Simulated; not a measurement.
Ti:

```
Ti
1.0
     2.95000    0.00000    0.00000
    -1.47500    2.55477    0.00000
     0.00000    0.00000    4.68000
Ti
2
Direct
  0.66667 0.33333 0.75000
  0.33333 0.66667 0.25000
```

Base run:

```yaml
Program: an electronic-structure code
Functional: r2SCAN
Potentials_or_basis: all-electron LAPW, scalar-relativistic
Cutoff: 220 eV (chosen from the basis error)
Basis_error_allowed: 0.001 eV/atom
k_mesh: 10 × 10 × 6
Occupations: fermi-dirac, width 0.05 eV
Spin: no spin polarisation
```

Its results: pressure -2.1 GPa.

Question: The run is repeated on the same cell with these changes: functional from r2SCAN to LDA. What comes out?

Answer: Pressure -9.8 GPa.

Of two timed runs behind this (inputs of 2 atoms), the shorter took 10 s of wall time and the longer 12 s, on one thread of AMD EPYC 7R43 (Zen 3) or Arm Neoverse V2. The hosts were shared with other jobs. The program was a development build.
